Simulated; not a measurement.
Structure: a 2-atom cell of TlCl (Fm-3m) from a materials database, at its r2SCAN+rVV10 minimum. The symmetry is Fm-3m (No. 225, cubic); a = 6.360 Å in the conventional setting, 32.16 Å³ an atom. Tl has 6 Cl at 3.18 Å; Cl has 6 Tl at 3.18 Å.

The questions ask for values computed with an electronic-structure code on this geometry. The values are computed, spin-unpolarised, and not measurements.

(1) What gap does PBE give, and where are the band edges?

(2) Estimate the gap with LDA on 8×8×8.

(3) What does DDH-PBE0 give for the gap (6×6×6 mesh)?

(4) Order these levels by the gap that they give, smallest first.
A. HSE06
B. LDA
C. PBE
D. PBE0
E. Hartree-Fock
F. DDH-PBE0
G. r2SCAN

(5) What does G0W0@PBE with 476 empty bands, a screening cutoff of 220 eV and a 4×4×4 mesh give?

Results:

(1) With PBE the gap is 2.28 eV and direct, at L.

(2) LDA gives a direct gap of 2.04 eV at L. The gap differs by -0.24 eV from PBE's.

(3) The DDH-PBE0 gap is direct at L: 3.54 eV. The share of exact exchange is 0.226. The gap differs by +1.26 eV from PBE's.

(4) B (2.04 eV), C (2.28 eV), G (2.58 eV), A (3.01 eV), F (3.54 eV), D (3.67 eV), E (8.07 eV).

(5) 3.66 eV (PBE's gap over the path plus the quasiparticle shift read on the mesh). G0W0 moves the gap on the mesh from 2.28 eV (PBE) to 3.66 eV (direct at L). Renormalisation factors Z lie between 0.71 and 0.82. No extrapolation in bands, cutoff or mesh was made for G0W0.

Spin-orbit coupling is left out; in compounds of Pb, Bi, Tl or Hg it can lower a gap by up to about 1 eV, split its edges or invert the bands.

The meshes of the hybrids are coarse, so their gaps aren't converged to the digits shown.

With a shallow d shell on the cation, G0W0 converges slowly in bands and cutoff, so these values are in doubt.

Set aside, since their points miss a band edge that the other levels read or their mesh is too coarse: LC-ωPBE.

Timing: 11 timed runs behind this (inputs of 2 atoms) needed 0.94 to 73 s of wall time each (median 12 s), on 2 threads of Intel Xeon Platinum 8488C (Sapphire Rapids). Of these: LDA single point, 0.94 s; PBE band structure, 1.2 s; r2SCAN single point, 2.1 s; r2SCAN+rVV10 relaxation, 12 s; PBE0 single point, 44 s; HSE06 single point, 49 s. Launch command: `dft run input.yaml --threads 2 --pin off --max-ram 2211MiB --backend cpu --events-out ev --progress --plain --runs-dir out`. Each time covers all that its run computed. The hosts were shared with other jobs. The program was a development build.
